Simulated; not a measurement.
SnSb: pressure against volume scale

Periodic Kohn-Sham DFT of a crystal at fixed atoms, scaled to volume_scale times the given cell; pressure positive in compression, energy less spherical unpolarised free atoms, largest_vzz the field gradient of largest size among the nuclei. The results are calculated, by an electronic-structure code.

The cell before it is scaled or strained (space group Fm-3m, No. 225):
```
CELL_PARAMETERS angstrom
0.00000 3.06500 3.06500
3.06500 0.00000 3.06500
3.06500 3.06500 0.00000
ATOMIC_POSITIONS crystal
Sn 0.00000 0.00000 0.00000
Sb 0.50000 0.50000 0.50000
```

Settings of every row: method frozen-core PAW; functional LDA; relativity scalar; k mesh 9x9x9; filling fermi-dirac; smearing width 0.03 eV; wave cutoff 420 eV; paw set soft_2.

Atom start moment: 0 on all atoms.

Limits: PAW files made with PBE; no spin-orbit coupling on heavy atoms.

```
row  volume scale  V (Å³/atom)  pressure (GPa)
  1          0.94       27.066           1.064
  2          0.96       27.642               ?
  3          0.98       28.217           -1.41
  4          0.99       28.505          -1.959
  5             1       28.793          -2.478
  6          1.01       29.081          -2.967
  7          1.02       29.369          -3.428
  8          1.04       29.945          -4.268
  9          1.06       30.521          -5.008
```

Question: what pressure should row 2 give?

Worked fit of pressure. Take u = (V_r/V)^(2/3) − 1 with V_r = 28.937 Å³ an atom, which is twice the finite (Eulerian) strain; such expansions in the strain, on which the Birch-Murnaghan equation of state is built, carry the rest volume and the bulk modulus. The shown rows have u = 0.04557, 0.01694, 0.01008, 0.00333, -0.0033, -0.00983, -0.02257, -0.03491. Least squares give pressure = −2.7248 + 73.795 × u + 225.58 × u² − 447 × u³ GPa; a parabola predicts inner rows, each left out in turn, worse (root mean square 0.0071 against 0.0026 GPa). The rows lie off it by 0.000, 0.002, -0.001, -0.001, -0.001, 0.000, 0.002, -0.001. The pressure vanishes at u = 0.0337, or V = 27.53 Å³ an atom, and there the bulk modulus at fixed shape and fractions is B = −V dP/dV = (2/3)(1 + u) dP/du = 60.3 GPa. The withheld row has u = 0.03099, so the fit gives −2.7248 + 73.795 × (0.03099) + 225.58 × (0.03099)² − 447 × (0.03099)³ = -0.235 GPa.

The calculation gave -0.229 GPa. The fit lies 0.006 GPa (2.6 % of the value, 0.099 % of the column's range) below it; its largest miss of a shown row is 0.002 GPa.

Run times: 9 timed runs behind this (inputs of 2 atoms) took 3.9 to 12 s of wall time each (median 4.2 s), on one thread of Arm Neoverse V2 or Intel Xeon Platinum 8488C (Sapphire Rapids). Launch command: `dft run input.yaml --threads 1 --pin off --max-ram 3072MiB --backend cpu --events-out ev --progress --plain --runs-dir out`. The hosts were shared, so the times are rough. The program was a development build.
